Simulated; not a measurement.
EuZn (Pm-3m): free moments from the typed start

These are results of DFT, PBE, PAW with the program's default frozen-core files, scalar-relativistic, not measurements.

Command: `dft run input.yaml --threads 2 --pin off --max-ram 5120MiB --backend cpu --events-out ev --progress --plain --runs-dir out`

```yaml
crystal:
  lattice:
    - [3.808, 0.0, 0.0]
    - [0.0, 3.808, 0.0]
    - [0.0, 0.0, 3.808]
  atoms:
    - { symbol: Eu, position: [0.0, 0.0, 0.0], spin: 7.0 }
    - { symbol: Zn, position: [0.5, 0.5, 0.5] }
magnetization:
  spin_polarized: true
kpoints:
  mp_grid: { grid: [10, 10, 10] }
scf:
  occupations: { method: fermi_dirac, width: 0.08 }
hamiltonian:
  xc: pbe
  pseudopotentials: { kind: paw }
output:
  forces: true
  stress: true
  eigenvalues: true
```

The program prints:

```
Engine: dft
Pseudopotentials: kind: paw
Pseudopotential: Eu, paw, valence charge 17, recommended cutoff 420 eV (normal), Eu.paw
Pseudopotential: Zn, paw, valence charge 12, recommended cutoff 420 eV (normal), Zn.paw
Functional definition: PBE
  parameter kappa = 0.804
  parameter beta = 0.06672455060314922
  exchange = pbe_x(kappa = kappa, mu = beta*pi^2/3)
  correlation = pbe_c(beta = beta)
Crystal: 2 atoms, lattice volume = 55.219 Å³
Basis set: ecut = 420 eV, 1045 PW (Γ), exchange–correlation on 54×54×54 points (8 copies of the dense FFT grid, shifted against one another)
Bands: 22, of which v1, the nominal top of the filled ones, is band 15 counted from 1 (14 counted from 0)
Symmetry: 48 space group operations
Space group: Pm-3m (ITA 221), of the structure as read, at distance tolerance 3.8e-5 Å
Magnetic group: BNS 221.92 (UNI 1594), of the structure as read, at distance tolerance 3.8e-5 Å
k-points: 56 of 1000
Non-local potential: Eu, projectors of the file, l = 0: 3, l = 1: 2, l = 2: 2, l = 3: 3
Non-local potential: Zn, projectors of the file, l = 0: 2, l = 1: 2, l = 2: 3, l = 3: 1
PAW form: soft (Blöchl's): semilocal exchange-correlation on the pseudo side does not see the compensation charge
PAW one-centre angular grid: Eu, 590 points (default); XC on 64 Gauss nodes
PAW one-centre angular grid: Zn, 590 points (default); XC on 64 Gauss nodes
Initial density: superposition of atomic densities (chi_scale 0.1, normalization cell)
Starting moments: Σ|m| = 7 μB on 1 of 2 sites
Initial wavefunctions: pseudopotential atomic-orbital guess
Functional: x = pbe(κ = 0.804, μ = 0.2195149727645171), c = pbe(β = 0.06672455060314922)
SCF iter   1: F=—  HF=-12085.463932 eV  |F-HF|=—  |Δ(HF+E_count)|=         —  Δρ=4.08e-2 (↑4.08e-2 ↓2.33e-2)  dr2=9.27e-1  dr2_m=3.57e-1  M=7.012 μB ∫|m|=7.017 μB  β_m=0.30  ethr=3.10e-3  ⟨swp⟩=5.9  Hψ=10911  notcnv=0
Mixer restart at iter 1: flushing history
preconditioner: auto → Kerker (q_TF=auto, 2.451 Å⁻¹)  [metal: Δε(μ)=0.015 eV  Ē_g=10.104 eV  σ=0.080 eV  W_gap=0.05  n_scr=18 (ndim 8)  ℏωp=26.0 eV  f_vac=0.000  D(μ)=4.85/eV (n_scr^D=56)]
spin=Collinear: Kerker preconditioning applied to the charge; magnetization (m = ρ↑ − ρ↓) channel mixes plain (no charge-response kernel on spin).
SCF iter   2: F=—  HF=-12085.605522 eV  |F-HF|=—  |Δ(HF+E_count)|=   1.42e-1  Δρ=2.41e-2 (↑2.41e-2 ↓1.34e-2)  dr2=2.49e-1  dr2_m=1.48e-1  M=6.980 μB ∫|m|=6.986 μB  β_m=0.42  ethr=3.10e-3  ⟨swp⟩=2.8  Hψ=5252  notcnv=0  defer=85
[...]
SCF iter   7: F=—  HF=-12086.107240 eV  |F-HF|=—  |Δ(HF+E_count)|=   1.12e-4  Δρ=2.97e-4 (↑2.97e-4 ↓2.49e-4)  dr2=1.69e-4  dr2_m=9.76e-7  M=7.011 μB ∫|m|=7.019 μB  β_m=0.96  ethr=6.95e-6  ⟨swp⟩=2.3  Hψ=4921  notcnv=0  defer=82
SCF iter   8: F=—  HF=-12086.107220 eV  |F-HF|=—  |Δ(HF+E_count)|=   2.02e-5  Δρ=7.20e-5 (↑7.20e-5 ↓5.30e-5)  dr2=3.72e-6  dr2_m=3.04e-7  M=7.010 μB ∫|m|=7.018 μB  β_m=0.98  ethr=5.81e-7  ⟨swp⟩=2.2  Hψ=3950  notcnv=0  defer=82
SCF iter   9: F=—  HF=-12086.103984 eV  |F-HF|=—  |Δ(HF+E_count)|=   3.24e-3  Δρ=3.02e-5 (↑3.02e-5 ↓2.69e-5)  dr2=1.66e-6  dr2_m=7.77e-8  M=7.009 μB ∫|m|=7.017 μB  β_m=0.99  ethr=1.28e-8  ⟨swp⟩=2.4  Hψ=4271  notcnv=0  defer=82
SCF iter  10: F=—  HF=-12086.103985 eV  |F-HF|=—  |Δ(HF+E_count)|=   7.50e-7  Δρ=1.18e-5 (↑1.18e-5 ↓1.09e-5)  dr2=3.44e-7  dr2_m=5.56e-9  M=7.009 μB ∫|m|=7.017 μB  β_m=0.99  ethr=5.72e-9  ⟨swp⟩=2.8  Hψ=4181  notcnv=0  defer=82
SCF iter  11: F=—  HF=-12086.103985 eV  |F-HF|=—  |Δ(HF+E_count)|=   1.82e-7  Δρ=3.03e-6 (↑2.92e-6 ↓3.03e-6)  dr2=2.39e-8  dr2_m=2.09e-10  M=7.010 μB ∫|m|=7.017 μB  β_m=1.00  ethr=1.19e-9  ⟨swp⟩=2.1  Hψ=3541  notcnv=0  defer=82
SCF iter  12: F=-12086.103985 eV  HF=-12086.103985 eV  |F-HF|=2.16e-8  |Δ(HF+E_count)|=   1.01e-8  Δρ=5.79e-6 (↑5.79e-6 ↓7.40e-7)  dr2=1.86e-8  dr2_m=4.22e-9  M=7.010 μB ∫|m|=7.017 μB  ethr=8.23e-11  ⟨swp⟩=6.1  Hψ=10381  notcnv=0
SCF 1 converged in 12 iterations: F = -12086.103985 eV  dr2 = 1.86e-8
  greatest PAW one-centre occupation: 1.000 electrons in one spin orbital (limit 2), on the Eu atom at site 0 (counted from 0), in its partial waves of l = 0
SCF converged after 12 iterations
Magnetization: 7.0096 μB (18.0048 up, 10.9952 down)
Absolute magnetization: 7.0173 μB (∫|ρ↑−ρ↓|, with the PAW one-centre terms)
Spin contamination: 0.0242 ħ² per cell (⟨S²⟩ above its minimum at these occupations)
Per-site moments (μB) at R_I (Å): [(6.784229635031167, 1.3603527042645962), (0.024855885178286224, 1.3603527042645962)]
Free energy (F): -12086.103985 eV
Harris-Foulkes:  -12086.103985 eV  (|F-HF|=2.16e-8)
Internal energy: -12086.050655 eV  (E = F + TS)
E sigma→0 (E₀):  -12086.077320 eV
Entropy (-TS):   -0.053330 eV (-26.665 meV/atom)
Fermi energy:    9.753360 eV
--- Per-component energies (eV) ---
  E_band       = 7.208529
  E_kinetic    = 482.751985
  E_local      = -3673.582845  (includes V_loc(G=0)·N_el)
  E_nonlocal   = 1079.043155
  E_hartree    = 1491.938505
  E_xc         = -315.085145
  E_vxc        = -255.438694  (∫ρ·V_xc dr)
  E_paw        = -8209.663788  (= ΣΔE_a)
  E_vpaw       = -609.435904  (= ΣTr[D̂ρ^β])
  E_aug_tail   = -0.000328  (compensation charges beyond the density's cutoff)
  E_ewald      = -2941.452194
  E_smearing   = -0.053330  (= −TS)
  E_closure    = 0.000000  (closes the sum)
  Σ components = -12086.103985   (vs F -12086.103985, Δ=0.00e0)
--- Forces (eV/Å), atoms counted from 1 ---
  atom   1  Eu    -0.00000000    -0.00000000    -0.00000000
  atom   2  Zn     0.00000000    -0.00000000     0.00000000
  max |Σ_I F_I| component: 3.02e-29 eV/Å
--- Stress (GPa, compression-positive) ---
       -1.523996      -0.000000       0.000000
       -0.000000      -1.523996       0.000000
        0.000000       0.000000      -1.523996
  P = ⅓ Tr σ = -1.5240 GPa (-15.240 kbar)
--- Band table (eV; the first three rows and the last of 112) ---
  k-point 0 ↑: bands = ["-31.6817", "-10.2939", "-10.2939", "-10.2939", "2.7848", "2.7848", "2.9051", "2.9051", "2.9051", "3.4176", "9.2949", "9.2949", "9.2949", "9.3246", "9.3246", "9.3246", "9.3650", "10.0631", "10.0631", "14.1791", "14.1791", "14.1791"]
  k-point 1 ↑: bands = ["-31.6803", "-10.3256", "-10.2912", "-10.2912", "2.7879", "2.7970", "2.9032", "2.9032", "2.9060", "3.5508", "9.2771", "9.3008", "9.3008", "9.3168", "9.3286", "9.3286", "9.3637", "10.0185", "10.1087", "13.3495", "13.3495", "13.7012"]
  k-point 2 ↑: bands = ["-31.6765", "-10.4072", "-10.2843", "-10.2843", "2.7959", "2.8279", "2.8983", "2.8983", "2.9083", "3.9380", "9.2078", "9.2992", "9.3150", "9.3150", "9.3425", "9.3425", "9.3605", "9.6738", "10.2302", "12.5559", "12.5559", "13.3601"]
  k-point 55 ↓: bands = ["-28.5701", "-8.2744", "-8.2744", "-8.2744", "2.8651", "2.8651", "2.8651", "2.9944", "2.9944", "8.5411", "8.6990", "8.6990", "8.6990", "13.8391", "13.8391", "13.8391", "14.0875", "14.0875", "14.0875", "14.3211", "15.8335", "15.8335"]
```

Site moments (μB): Eu1 6.78, Zn2 0.02. Cell moment 7.01 μB.

The magnetic group in the log treats spin as a scalar label, without spin–orbit coupling.

Without U a semilocal functional puts the f levels too near the Fermi level, which can change moments and the order of magnetic states; site and cell moments are spin moments. Spin–orbit coupling is left out although heavy atoms are present. With open f shells a run can end in a state that isn't the lowest. The magnetic state is the one that this cell and start allow. It needn't be the compound's measured order, which may need a larger cell or be absent.

It took 7.2 s on 2 threads of Arm Neoverse V1, on a shared host, peak memory 0.45 GiB.
